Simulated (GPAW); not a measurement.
Input of a GPAW 26.7.0 run:

Contents of run.py:

```python
from ase import Atoms
from ase.filters import FrechetCellFilter
from ase.io import write
from ase.optimize import BFGS
from gpaw import GPAW, PW, setup_paths

setup_paths.insert(0, '.')

atoms = Atoms(['Rh', 'Ti'],
              cell=[[3.115202, 0.0, 0.0],
                    [0.0, 3.115202, 0.0],
                    [0.0, 0.0, 3.115202]],
              scaled_positions=[[0.0, 0.0, 0.0],
                                [0.5, 0.5, 0.5]],
              pbc=True)

calc = GPAW(mode=PW(600),
            xc='PBEsol',
            kpts={'size': (9, 9, 9), 'gamma': True},
            occupations={'name': 'fermi-dirac', 'width': 0.05},
            nbands=26,
            convergence={'density': 1e-05, 'forces': 0.0001},
            maxiter=150,
            txt='gpaw.txt')
atoms.calc = calc
opt = BFGS(FrechetCellFilter(atoms), trajectory='relax.traj', logfile='-')
done = opt.run(fmax=0.02, steps=60)
calc.write('gs.gpw')
write('result.traj', atoms)
print('Converged:', done)
print('Cell:', atoms.cell.cellpar().round(4))
print('Volume:', round(atoms.get_volume(), 4))
print(atoms.get_scaled_positions().round(5))
```

Potentials or basis: PAW data sets generated in the run's folder for this functional, pw.

Command:

```bash
$ gpaw-setup -f PBEsol Rh Ti
$ OMP_NUM_THREADS=1 python run.py
```

Problem. What does it give for the relaxed cell?

Solution. a = 3.076 Å, b = 3.076 Å, c = 3.076 Å, α = 90.00°, β = 90.00°, γ = 90.00°.

Problem. What does it give for the band gap on the k mesh?

Solution. None (metal or under the smearing width).

Problem. What does it give for the relaxed volume?

Solution. 14.56 Å³/atom.

Problem. What does it give for the space group after relaxing (to 0.05 Å)?

Solution. Pm-3m (No. 221).

Final structure:
```cif
data_structure
_symmetry_space_group_name_H-M 'P 1'
_symmetry_Int_Tables_number 1
_cell_length_a 3.0764
_cell_length_b 3.0764
_cell_length_c 3.0764
_cell_angle_alpha 90.000
_cell_angle_beta 90.000
_cell_angle_gamma 90.000
_cell_volume 29.12
loop_
_atom_site_label
_atom_site_type_symbol
_atom_site_fract_x
_atom_site_fract_y
_atom_site_fract_z
_atom_site_occupancy
Rh1 Rh 0.00000 0.00000 0.00000 1
Ti1 Ti 0.50000 0.50000 0.50000 1
```

Caveat: the real-space grid changes only in steps as the cell moves.

Cost: the PBEsol cell relaxation behind this (2 atoms in its input) took 64 s (wall time) on one thread of Arm Neoverse V2. The host was shared, so the time is rough.
